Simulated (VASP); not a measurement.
Crystal: BaGePt.

```
CELL_PARAMETERS angstrom
6.74700 0.00000 0.00000
0.00000 6.74700 0.00000
0.00000 0.00000 6.74700
ATOMIC_POSITIONS crystal
Ba 0.13800 0.13800 0.13800
Ba 0.36200 0.86200 0.63800
Ba 0.63800 0.36200 0.86200
Ba 0.86200 0.63800 0.36200
Ge 0.84400 0.84400 0.84400
Ge 0.65600 0.15600 0.34400
Ge 0.34400 0.65600 0.15600
Ge 0.15600 0.34400 0.65600
Pt 0.41000 0.41000 0.41000
Pt 0.09000 0.59000 0.91000
Pt 0.91000 0.09000 0.59000
Pt 0.59000 0.91000 0.09000
```

| Property | Result |
| --- | --- |
| Program | VASP 6.6.1 |
| Task | relaxation of cell and atoms |
| Functional | LDA |
| Potentials or basis | VASP PAW LDA potentials, release 64 (Ba_sv, Ge_d, Pt) |
| Cutoff | 600 eV |
| k mesh | 6 × 6 × 6 |
| Occupations | methfessel-paxton, width 0.1 eV |
| Spin | no spin polarisation |

At the start: pressure -1.7 GPa; volume 25.59 Å³/atom.

Task: Where does the relaxation end?

Result: Over 11 steps the energy falls by 3.5 meV/atom and the volume is 24.98 Å³/atom (-2.4 %); space group P2_13 (No. 198, to 0.05 Å).

Step by step:
```csv
step,energy change (eV),largest force (eV/Å),pressure (GPa),volume (Å³)
1,0.0000,0.0251,-1.75,307.14
2,-0.0066,0.1003,1.72,294.88
3,-0.0365,0.0590,0.01,300.60
4,-0.0378,0.0524,0.04,300.50
5,-0.0401,0.0389,0.01,300.29
6,-0.0418,0.0261,-0.02,299.85
7,-0.0418,0.0229,-0.02,299.89
8,-0.0420,0.0134,0.09,299.61
9,-0.0419,0.0118,0.10,299.57
10,-0.0420,0.0106,0.05,299.62
11,-0.0422,0.0050,-0.02,299.77
```

Final structure:
```
Ba Ge Pt
1.0
     6.69265    0.00000    0.00000
     0.00000    6.69265    0.00000
     0.00000    0.00000    6.69265
Ba Ge Pt
4 4 4
Direct
  0.13641 0.13641 0.13641
  0.36359 0.86359 0.63641
  0.63641 0.36359 0.86359
  0.86359 0.63641 0.36359
  0.84189 0.84189 0.84189
  0.65811 0.15811 0.34189
  0.34189 0.65811 0.15811
  0.15811 0.34189 0.65811
  0.41097 0.41097 0.41097
  0.08903 0.58903 0.91097
  0.91097 0.08903 0.58903
  0.58903 0.91097 0.08903
```

The LDA cell relaxation behind this (12 atoms in its input) took 25 min of wall time on 4 MPI ranks of AMD EPYC 7R13 (Zen 3). Launch command: `mpirun -np 4 vasp_std > vasp.out`. The host was shared with other jobs, which can slow a run.
